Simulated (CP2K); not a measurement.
Runs of CP2K 2026.2 on SnS. Symmetry: Cmcm, No. 63, orthorhombic system. The conventional cell has a = 4.148 Å, b = 11.480 Å, c = 4.177 Å, α = 90.00°, β = 90.00°, γ = 90.00°. Around Sn (site symmetry m2m) lie 5 S at 2.63 to 2.96 Å. S (site symmetry m2m) is surrounded by 5 Sn at 2.63 to 2.96 Å. Measurements of this composition are mostly on another form, of space group No. 62.

```csv
level,potentials or basis,EPS_DEFAULT,NGRIDS,points a segment of the path (NPOINTS),bands added on the path,CUTOFF of the grids,gap on the mesh (eV),pressure (GPa),largest force (eV/Å)
LDA,"GTH_POTENTIALS Sn GTH-PADE-q4, S GTH-PADE-q6; TZVP-MOLOPT-PBE-GTH basis",1.0E-10,4,8,6,450 Ry,-,-5.4,(a)
r2SCAN,"POTENTIAL_UZH Sn GTH-SCAN-q4, S GTH-SCAN-q6; TZVP-MOLOPT-SCAN-GTH basis",1.0E-9,4,8,6,675 Ry,0.95,-4.5,0.75
TB-mBJ,"POTENTIAL_UZH Sn GTH-PBE-q4, S GTH-PBE-q6; TZVP-MOLOPT-PBE-GTH basis",1.0E-9,5,6,4,675 Ry,(c),-,-
PBEsol,"POTENTIAL_UZH Sn GTH-PBE-q4, S GTH-PBE-q6; TZVP-MOLOPT-PBE-GTH basis",1.0E-10,5,10,2,450 Ry,(b),-1.9,0.26
```

Alike in all rows: task band structure; no spin polarisation; cell as given; k mesh 7 × 7 × 7; smearing fermi-dirac 0.05 eV.

Q: Estimate the missing entries.

A: (a) 0.60; (b) 0.75; (c) 1.01.

Caveats: spin-orbit coupling is left out, which moves the levels of the heavy elements; the cell was measured hot, at 905 K; the basis of atomic orbitals isn't converged, which shifts pressures, moduli and gaps; the mesh misses the band edges, which the band path finds closer together (some runs); the potentials were made for another functional, which shifts forces and pressure (some runs); this is a model potential without an energy functional, so only levels have meaning (some runs).

A k mesh can miss the band edges, and the runs leave out spin-orbit coupling on Sn.

Runs at the PBE level aren't shown here.

Wall times with 4 atoms in the input: LDA band structure, 23 s; PBEsol band structure, 23 s; r2SCAN band structure, 45 s; TB-mBJ band structure, 2.3 min. They ran on 2 threads of AMD EPYC 9R14 (Zen 4). Launch command: `OMP_NUM_THREADS=2 cp2k.psmp -i sns_bands.inp -o sns_bands.out`. The times give a sense of scale, and aren't a controlled comparison. The hosts were shared, so the times are rough.
